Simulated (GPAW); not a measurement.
The system is CuO.

```
Cu O
1.0
     4.16094    0.00000    0.00000
     0.00000    4.16094    0.00000
     0.00000    0.00000    3.88764
Cu O
3 3
Direct
  0.50000 0.00000 0.50000
  0.00000 0.50000 0.50000
  0.00000 0.00000 0.00000
  0.00000 0.00000 0.50000
  0.50000 0.00000 0.00000
  0.00000 0.50000 0.00000
```

Measurements of this composition are mostly on another form, of space group No. 15.

Program: GPAW 26.7.0. Alike in all runs: no spin polarisation; cell as given; cutoff (eV) 800; smearing fermi-dirac 0.05 eV.

Order these runs on this cell by their pressure, lowest first.
A. level PBE; potentials or basis GPAW PAW data sets (gpaw-data 1.2.1), pw; k mesh 7 × 7 × 7; mesh quality not flagged
B. level LDA; potentials or basis the program's PAW data sets (release 1.2.1) made for this functional, pw; k mesh 4 × 4 × 4; band path GXMGZRAZ,XR,MA; band points 100; mesh quality coarse
C. level SCAN; potentials or basis GPAW PAW data sets (gpaw-data 1.2.1), pw; k mesh 4 × 4 × 4; band path GXMGZRAZ,XR,MA; band points 100; mesh quality coarse
D. level RPBE; potentials or basis the program's PAW data sets (release 1.2.1) made for this functional, pw; k mesh 4 × 4 × 4; band path GXMGZRAZ,XR,MA; band points 100; mesh quality coarse

B (-10.0 GPa), C (-3.8 GPa), A (3.4 GPa), D (9.1 GPa).

Caveats: some runs use coarse meshes; with this Cu data set, volumes or pressures lay over 1.5 % or 2 GPa off other programs in two to four cells of ten; an odd number of electrons without spin polarisation forces a metal; a magnetic or distorted state may lie lower; the run has no spin polarisation; the PAW data sets were made with another functional, which shifts forces and pressure a little (some runs).

Wall times with 6 atoms in the input: PBE single point, 2.8 min; RPBE band structure, 4.2 min; LDA band structure, 4.5 min; SCAN band structure, 11 min. They ran on one thread of Arm Neoverse V1 or Arm Neoverse V2. Each time covers all that its run computed. The hosts were shared with other jobs, which can slow a run.
